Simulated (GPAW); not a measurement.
# GaP (P6_3mc) in GPAW: notebook, part 2 of 2

GPAW 26.7.0.

## 4. Relaxation of cell and atoms, BLYP+D4

File run.py:

```python
from ase.calculators.mixing import SumCalculator
from ase.filters import FrechetCellFilter
from ase.io import write
from ase.optimize import BFGS
from ase.spacegroup import crystal
from dftd4.ase import DFTD4
from gpaw import GPAW, PW, setup_paths

setup_paths.insert(0, '.')

# Ga 2b
# P 2b
atoms = crystal(['Ga', 'P'],
                basis=[[0.3333333333, 0.6666666667, 0.00005449],
                       [0.3333333333, 0.6666666667, 0.37394551]],
                spacegroup=186, setting=1,  # P6_3mc
                cellpar=[3.84171888, 3.84171888, 6.33293273, 90.0, 90.0, 120.0],
                primitive_cell=True)

calc = GPAW(mode=PW(600),
            xc='BLYP',
            kpts={'size': (6, 6, 3), 'gamma': True},
            occupations={'name': 'fermi-dirac', 'width': 0.05},
            nbands=18,
            convergence={'density': 1e-05, 'energy': 1e-05},
            maxiter=150,
            txt='gpaw.txt')
atoms.calc = SumCalculator([calc, DFTD4(method='blyp')])
opt = BFGS(FrechetCellFilter(atoms), trajectory='relax.traj', logfile='-')
done = opt.run(fmax=0.01, steps=60)
calc.write('gs.gpw')
write('result.traj', atoms)
print('Converged:', done)
print('Cell:', atoms.cell.cellpar().round(4))
print('Volume:', round(atoms.get_volume(), 4))
print(atoms.get_scaled_positions().round(5))
```

Potentials or basis: PAW data sets generated in the run's folder for this functional, pw.

The run is started by

```
$ gpaw-setup -f BLYP Ga P
$ OMP_NUM_THREADS=1 python run.py
```

gpaw.txt:

```text
__  _  _
 | _ |_)|_||  |
 |__||  | ||/\| - 26.7.0

Input parameters:
  mode=PW(ecut=600.0),
  convergence={'density': 1e-05, 'energy': 1e-05},
  kpts=MonkhorstPack(size=(6, 6, 3), gamma=True),
  maxiter=150,
  nbands=18,
  occupations=Occupations(name='fermi-dirac', width=0.05),
  xc=XC(name='BLYP')

Diagonalizing LCAO Hamiltonian
Converting LCAO to pw mode

            P

            Ga
        P

        Ga

Atoms  # Å, Bohr magnetons
|   | symbol |         x |        y |        z |    initial magnetic moments |
|---|--------|-----------|----------|----------|-----------------------------|
| 0 |     Ga | -0.000000 | 2.218017 | 0.000345 | ( 0.0000,  0.0000,  0.0000) |
| 1 |     Ga |  1.920859 | 1.109009 | 3.166811 | ( 0.0000,  0.0000,  0.0000) |
| 2 |      P | -0.000000 | 2.218017 | 2.368172 | ( 0.0000,  0.0000,  0.0000) |
| 3 |      P |  1.920859 | 1.109009 | 5.534638 | ( 0.0000,  0.0000,  0.0000) |

Unit cell  # Å
| periodic |         x |        y |        z |  lengths |     angles |
|----------|-----------|----------|----------|----------|------------|
|      yes |  3.841719 | 0.000000 | 0.000000 | 3.841719 |  90.000000 |
|      yes | -1.920859 | 3.327026 | 0.000000 | 3.841719 |  90.000000 |
|      yes |  0.000000 | 0.000000 | 6.332933 | 6.332933 | 120.000000 |

Number of symmetries: 6
Symmetry operations  # r_c * U_cc + t_c -> r_c
|   | kind |            matrix            |
|---|------|------------------------------|
| 0 |  σ   |  1, 1, 0,  0,-1, 0,  0, 0, 1 |
| 1 |  E   |  1, 0, 0,  0, 1, 0,  0, 0, 1 |
| 2 |  C3  |  0, 1, 0, -1,-1, 0,  0, 0, 1 |
| 3 |  σ   |  0,-1, 0, -1, 0, 0,  0, 0, 1 |
| 4 |  σ   | -1, 0, 0,  1, 1, 0,  0, 0, 1 |
| 5 |  C3  | -1,-1, 0,  1, 0, 0,  0, 0, 1 |

BZ-sampling:
  Number of BZ points: 108
  Number of IBZ points: 17

  Monkhorst-Pack size: [6, 6, 3]
  Monkhorst-Pack shift: [0.08333333333333333, 0.08333333333333333, 0.0]

K-points  # in reciprocal-cell coordinates
|     |                                coordinates |     weight |
|-----|--------------------------------------------|------------|
|   0 | (  0.00000000,   0.00000000,   0.00000000) | 0.00925926 |
|   1 | (  0.00000000,   0.00000000,   0.33333333) | 0.01851852 |
|   2 | (  0.16666667,   0.00000000,  -0.33333333) | 0.05555556 |
|   3 | (  0.16666667,   0.00000000,   0.00000000) | 0.05555556 |
|   4 | (  0.16666667,   0.00000000,   0.33333333) | 0.05555556 |
|   5 | (  0.33333333,  -0.16666667,   0.00000000) | 0.05555556 |
|   6 | (  0.33333333,  -0.16666667,   0.33333333) | 0.11111111 |
|   7 | (  0.33333333,   0.00000000,  -0.33333333) | 0.05555556 |
|   8 | (  0.33333333,   0.00000000,   0.00000000) | 0.05555556 |
|   9 | (  0.33333333,   0.00000000,   0.33333333) | 0.05555556 |
| ... |                                            |            |
|  16 | (  0.50000000,   0.50000000,   0.33333333) | 0.05555556 |

Plane wave coefficients: 2743
Cutoff: 600.0 eV

Spin-components: 1 (collinear spins)
Bands:           18
Projectors:      20
Spin-degeneracy: 2
Datatype:        complex128

Density:
  Valence electrons: 16.0
  Components: 1
  Grid points: [24 24 36]
  Charge: 0.0  # |e|

Potential:
  Grid points: [24 24 36]

species:
  Ga:
    name:    Gallium
    Z:       31.0
    valence: 3
    core:    28
    charge:  0.0  # [|e|]
    compensation charges:
      type: gauss
      rc: 0.37  # [Å]
      lmax: 2
    cutoffs:
      filter: 2.06  # [Å]
      core: 4.17  # [Å]
    projectors
    | kind |    occ | energy [eV] | rcut [Å] |
    |------|--------|-------------|----------|
    |   4s |  2.000 |      -8.903 |    1.164 |
    |   4p |  1.000 |      -2.515 |    1.164 |
    |    s |        |      18.309 |    1.164 |
    |    p |        |      24.697 |    1.164 |
    |    d |        |       0.000 |    1.164 |
[... 543 lines left out ...]
Energy contributions:
  Kinetic:          54.226868
  Coulomb:         -47.584898
  Zero:              0.033587
  External:          0.000000
  Xc:              -21.913268
  Entropy:          -0.000000
  Spinorbit:         0.000000
  ----------------------------
  Free energy:     -15.237710
  Extrapolated:    -15.237710

dipole moment: (-0.000026, -0.000047, -12.942407)  # |e|*Ang

Fermi level: 6.020
Eigenvalues  # (at kpt = [0.000, 0.000, 0.000])
| band index |      eig [eV] | occ [0-2] |
|------------|---------------|-----------|
|          0 |        -7.146 |     2.000 |
|          1 |        -5.302 |     2.000 |
|          2 |        -1.316 |     2.000 |
|          3 |         4.109 |     2.000 |
|          4 |         4.109 |     2.000 |
|          5 |         5.094 |     2.000 |
[... 8 lines left out ...]
|         14 |        10.892 |     0.000 |
|         15 |        13.370 |     0.000 |
|        ... |               |           |
|         17 |        13.890 |     0.000 |

Gap: 1.398 eV
Transition (v -> c):
  (s=0, k=0, n=7, [0.00, 0.00, 0.00]) -> (s=0, k=0, n=8, [0.00, 0.00, 0.00])
No difference between direct/indirect transitions

Stress tensor  # eV/Ang^3
|         x |         y |         z |
|-----------|-----------|-----------|
| -0.040354 | -0.000000 | -0.000000 |
| -0.000000 | -0.040354 | -0.000000 |
| -0.000000 | -0.000000 | -0.041519 |

Forces  # eV/Ang
|        x |        y |        z |
|----------|----------|----------|
| -0.00000 | -0.00000 | -0.04336 |  # Ga   0
| -0.00000 | -0.00000 | -0.04326 |  # Ga   1
|  0.00000 | -0.00000 |  0.04338 |  # P    2
|  0.00000 | -0.00000 |  0.04323 |  # P    3

Diagonalizing LCAO Hamiltonian
Converting LCAO to pw mode

            P

            Ga
        P

        Ga

Atoms  # Å, Bohr magnetons
|   | symbol |         x |        y |        z |    initial magnetic moments |
|---|--------|-----------|----------|----------|-----------------------------|
| 0 |     Ga | -0.000000 | 2.229232 | 0.003143 | ( 0.0000,  0.0000,  0.0000) |
| 1 |     Ga |  1.930572 | 1.114616 | 3.189288 | ( 0.0000,  0.0000,  0.0000) |
| 2 |      P | -0.000000 | 2.229232 | 2.380095 | ( 0.0000,  0.0000,  0.0000) |
| 3 |      P |  1.930572 | 1.114616 | 5.566253 | ( 0.0000,  0.0000,  0.0000) |

Unit cell  # Å
| periodic |         x |         y |         z |  lengths |     angles |
|----------|-----------|-----------|-----------|----------|------------|
|      yes |  3.861144 | -0.000000 |  0.000000 | 3.861144 |  90.000000 |
|      yes | -1.930572 |  3.343849 | -0.000000 | 3.861144 |  90.000000 |
|      yes |  0.000000 | -0.000000 |  6.372298 | 6.372298 | 120.000000 |

Number of symmetries: 2
Symmetry operations  # r_c * U_cc + t_c -> r_c
|   | kind |            matrix            |
|---|------|------------------------------|
| 0 |  E   |  1, 0, 0,  0, 1, 0,  0, 0, 1 |
| 1 |  σ   |  0,-1, 0, -1, 0, 0,  0, 0, 1 |

BZ-sampling:
  Number of BZ points: 108
  Number of IBZ points: 34

  Monkhorst-Pack size: [6, 6, 3]
  Monkhorst-Pack shift: [0.08333333333333333, 0.08333333333333333, 0.0]

K-points  # in reciprocal-cell coordinates
|     |                                coordinates |     weight |
|-----|--------------------------------------------|------------|
|   0 | (  0.00000000,   0.00000000,   0.00000000) | 0.00925926 |
|   1 | (  0.00000000,   0.00000000,   0.33333333) | 0.01851852 |
|   2 | (  0.16666667,  -0.16666667,  -0.33333333) | 0.01851852 |
|   3 | (  0.16666667,  -0.16666667,   0.00000000) | 0.01851852 |
|   4 | (  0.16666667,  -0.16666667,   0.33333333) | 0.01851852 |
|   5 | (  0.16666667,   0.00000000,  -0.33333333) | 0.03703704 |
|   6 | (  0.16666667,   0.00000000,   0.00000000) | 0.03703704 |
|   7 | (  0.16666667,   0.00000000,   0.33333333) | 0.03703704 |
|   8 | (  0.16666667,   0.16666667,   0.00000000) | 0.01851852 |
|   9 | (  0.16666667,   0.16666667,   0.33333333) | 0.03703704 |
| ... |                                            |            |
|  33 | (  0.50000000,   0.50000000,   0.33333333) | 0.01851852 |

Plane wave coefficients: 2767
Cutoff: 600.0 eV

Spin-components: 1 (collinear spins)
Bands:           18
Projectors:      20
Spin-degeneracy: 2
Datatype:        complex128

Density:
  Valence electrons: 16.0
  Components: 1
  Grid points: [24 24 36]
  Charge: 0.0  # |e|

Potential:
  Grid points: [24 24 36]
[... 329 lines left out ...]
Energy contributions:
  Kinetic:          53.950256
  Coulomb:         -47.354945
  Zero:              0.033350
  External:          0.000000
  Xc:              -21.870308
  Entropy:          -0.000000
  Spinorbit:         0.000000
  ----------------------------
  Free energy:     -15.241647
  Extrapolated:    -15.241647

dipole moment: (-0.000024, -0.000049, -12.981293)  # |e|*Ang

Fermi level: 6.004
Eigenvalues  # (at kpt = [0.000, 0.000, 0.000])
| band index |      eig [eV] | occ [0-2] |
|------------|---------------|-----------|
|          0 |        -7.149 |     2.000 |
|          1 |        -5.315 |     2.000 |
|          2 |        -1.312 |     2.000 |
|          3 |         4.100 |     2.000 |
|          4 |         4.100 |     2.000 |
|          5 |         5.090 |     2.000 |
[... 8 lines left out ...]
|         14 |        10.875 |     0.000 |
|         15 |        13.364 |     0.000 |
|        ... |               |           |
|         17 |        13.878 |     0.000 |

Gap: 1.398 eV
Transition (v -> c):
  (s=0, k=0, n=7, [0.00, 0.00, 0.00]) -> (s=0, k=0, n=8, [0.00, 0.00, 0.00])
No difference between direct/indirect transitions

Stress tensor  # eV/Ang^3
|         x |         y |         z |
|-----------|-----------|-----------|
| -0.040210 |  0.000000 | -0.000000 |
|  0.000000 | -0.040210 |  0.000000 |
| -0.000000 |  0.000000 | -0.039823 |

Forces  # eV/Ang
|        x |        y |        z |
|----------|----------|----------|
|  0.00000 | -0.00000 | -0.01287 |  # Ga   0
| -0.00000 |  0.00000 | -0.01297 |  # Ga   1
| -0.00000 |  0.00000 |  0.01279 |  # P    2
|  0.00000 | -0.00000 |  0.01300 |  # P    3

# Writing to gs.gpw (mode='')
```

What came out:

| Item | Value |
| --- | --- |
| Free energy | -18.3212 eV |
| Relaxed volume | 20.58 Å³/atom |
| Relaxed cell | a = 3.861 Å, b = 3.861 Å, c = 6.375 Å, α = 90.00°, β = 90.00°, γ = 120.00° |
| Space group after relaxing (to 0.05 Å) | P6_3mc (No. 186) |
| Energy gained by relaxing | 1.6 meV/atom |
| Ionic steps | 5 |
| Pressure after relaxing | 0.0 GPa |
| Band gap on the k mesh | 1.40 eV, direct |
| Dispersion energy per atom | -0.770 eV |

Stress tensor (GPa, compression positive):
```
-0.05  0.00  0.00
 0.00 -0.05  0.00
 0.00  0.00  0.04
```

Step by step:
```csv
step,energy change (eV),largest force (eV/Å),pressure (GPa),volume (Å³)
1,0.0000,0.0338,1.46,80.94
2,-0.0014,0.0233,1.28,81.10
3,-0.0063,0.0303,0.07,82.22
4,-0.0063,0.0212,0.02,82.27
5,-0.0065,0.0002,-0.02,82.31
```

Final structure:
```cif
data_structure
_symmetry_space_group_name_H-M 'P 1'
_symmetry_Int_Tables_number 1
_cell_length_a 3.8613
_cell_length_b 3.8613
_cell_length_c 6.3749
_cell_angle_alpha 90.000
_cell_angle_beta 90.000
_cell_angle_gamma 120.000
_cell_volume 82.31
loop_
_atom_site_label
_atom_site_type_symbol
_atom_site_fract_x
_atom_site_fract_y
_atom_site_fract_z
_atom_site_occupancy
Ga1 Ga 0.33333 0.66667 0.00036 1
Ga2 Ga 0.66667 0.33333 0.50036 1
P1 P 0.33333 0.66667 0.37364 1
P2 P 0.66667 0.33333 0.87364 1
```

Caveat: the data sets keep Ga 3d, Li 1s and Be 1s frozen, and some such compounds lay over 1.5 % in volume off other programs; the real-space grid changes only in steps as the cell moves; an odd mesh through Γ misses points on the zone boundary, where band edges often lie.

## 5. Relaxation of cell and atoms, RPBE+D4

File run.py:

```python
from ase.calculators.mixing import SumCalculator
from ase.filters import FrechetCellFilter
from ase.io import read, write
from ase.optimize import BFGS
from dftd4.ase import DFTD4
from gpaw import GPAW, PW

atoms = read('GaP.cif')

calc = GPAW(mode=PW(600),
            xc='RPBE',
            kpts={'size': (6, 6, 3), 'gamma': True},
            occupations={'name': 'fermi-dirac', 'width': 0.05},
            nbands=18,
            convergence={'density': 1e-05, 'energy': 1e-05},
            maxiter=150,
            txt='gpaw.txt')
atoms.calc = SumCalculator([calc, DFTD4(method='rpbe')])
opt = BFGS(FrechetCellFilter(atoms), trajectory='relax.traj', logfile='-')
done = opt.run(fmax=0.02, steps=40)
calc.write('gs.gpw')
write('result.traj', atoms)
print('Converged:', done)
print('Cell:', atoms.cell.cellpar().round(4))
print('Volume:', round(atoms.get_volume(), 4))
print(atoms.get_scaled_positions().round(5))
```

File GaP.cif:

```cif
data_GaP
_cell_length_a 3.84171888
_cell_length_b 3.84171888
_cell_length_c 6.33293273
_cell_angle_alpha 90.00000000
_cell_angle_beta 90.00000000
_cell_angle_gamma 120.00000000
_space_group_name_H-M_alt 'P1'
_space_group_name_Hall 'P 1'
_space_group_IT_number 1
loop_
_space_group_symop_operation_xyz
'x,y,z'
loop_
_atom_site_label
_atom_site_type_symbol
_atom_site_symmetry_multiplicity
_atom_site_Wyckoff_symbol
_atom_site_fract_x
_atom_site_fract_y
_atom_site_fract_z
_atom_site_occupancy
Ga1 Ga 1 a 0.3333333333 0.6666666667 0.0000544900 1
Ga2 Ga 1 a 0.6666666667 0.3333333333 0.5000544900 1
P1 P 1 a 0.3333333333 0.6666666667 0.3739455100 1
P2 P 1 a 0.6666666667 0.3333333333 0.8739455100 1
```

Potentials or basis: the program's PAW data sets (release 1.2.1) made for this functional, pw.

The run is started by

```
$ OMP_NUM_THREADS=1 python run.py
```

Results (log left out):

- Free energy: -19.7708 eV
- Relaxed volume: 20.21 Å³/atom
- Relaxed cell: a = 3.840 Å, b = 3.840 Å, c = 6.329 Å, α = 90.00°, β = 90.00°, γ = 120.00°
- Space group after relaxing (to 0.05 Å): P6_3mc (No. 186)
- Energy gained by relaxing: 0.0 meV/atom
- Ionic steps: 3
- Pressure after relaxing: -0.1 GPa
- Largest force after relaxing: 0.007 eV/Å
- Band gap on the k mesh: 1.51 eV, direct
- Dispersion energy per atom: -0.785 eV

Forces in eV/Å, atoms in the order of the input:
```
Ga   0.000  0.000 -0.007
Ga   0.000  0.000 -0.007
P    0.000  0.000  0.007
P    0.000  0.000  0.007
```

Stress tensor (GPa, compression positive):
```
-0.11  0.00  0.00
 0.00 -0.11  0.00
 0.00  0.00 -0.03
```

Step by step:
| step | energy change (eV) | largest force (eV/Å) | pressure (GPa) | volume (Å³) |
| --- | --- | --- | --- | --- |
| 1 | 0.0000 | 0.0236 | -0.19 | 80.94 |
| 2 | 0.0000 | 0.0154 | -0.17 | 80.92 |
| 3 | -0.0001 | 0.0074 | -0.09 | 80.85 |

Final structure:
```yaml
crystal:
  lattice:
    - [3.84048, 0.00000, 0.00000]
    - [-1.92024, 3.32595, 0.00000]
    - [0.00000, 0.00000, 6.32935]
  atoms:
    - { symbol: Ga, position: [0.33333, 0.66667, 0.00026] }
    - { symbol: Ga, position: [0.66667, 0.33333, 0.50026] }
    - { symbol: P, position: [0.33333, 0.66667, 0.37374] }
    - { symbol: P, position: [0.66667, 0.33333, 0.87374] }
```

Levels at points of the mesh, in eV from the valence-band top:
```csv
k point,band 5,band 6,band 7,band 8,band 9,band 10,band 11,band 12
"(0.00, 0.00, 0.00)",-1.24,-0.19,0.00,0.00,1.51,2.04,3.72,3.72
"(0.50, 0.50, 0.00)",-4.18,-2.73,-2.46,-1.20,1.64,3.00,3.90,4.68
```

Caveat: the data sets keep Ga 3d, Li 1s and Be 1s frozen, and some such compounds lay over 1.5 % in volume off other programs; the real-space grid changes only in steps as the cell moves; an odd mesh through Γ misses points on the zone boundary, where band edges often lie.

## 6. The runs side by side

| task | level | potentials or basis | cell | k mesh | cutoff (eV) | smearing | optimizer | fmax | max steps | mesh quality | gap on the mesh (eV) | pressure (GPa) | relaxed volume (Å³/atom) | largest force (eV/Å) |
| --- | --- | --- | --- | --- | --- | --- | --- | --- | --- | --- | --- | --- | --- | --- |
| single point | LDA | the program's PAW data sets (release 1.2.1) made for this functional, pw | as given | 7 × 7 × 4 | 500 | fermi-dirac 0.01 eV | - | - | - | not flagged | 1.25 | -0.8 | - | - |
| electron localisation function | PBE | GPAW PAW data sets (gpaw-data 1.2.1), pw | as given | 4 × 4 × 2 | 510 | fermi-dirac 0.01 eV | - | - | - | coarse | 1.40 | 4.8 | - | 0.02 |
| relaxation of cell and atoms | BLYP+D4 | PAW data sets generated in the run's folder for this functional, pw | relaxed | 6 × 6 × 3 | 600 | fermi-dirac 0.05 eV | BFGS | 0.01 eV/Å | 60 | not flagged | 1.40 | 0.0 | 20.58 | - |
| relaxation of cell and atoms | RPBE+D4 | the program's PAW data sets (release 1.2.1) made for this functional, pw | relaxed | 6 × 6 × 3 | 600 | fermi-dirac 0.05 eV | BFGS | 0.02 eV/Å | 40 | not flagged | 1.51 | -0.1 | 20.21 | 0.01 |

Alike in all rows: no spin polarisation.

Caveats: some runs use coarse meshes; the data sets keep Ga 3d, Li 1s and Be 1s frozen, and some such compounds lay over 1.5 % in volume off other programs; an odd mesh through Γ misses points on the zone boundary, where band edges often lie (some runs); the cutoff is short for stress and forces, so pressures can be off by a GPa or more (some runs); the real-space grid changes only in steps as the cell moves (some runs).

Absolute energies hang on the potentials; compare differences alone.
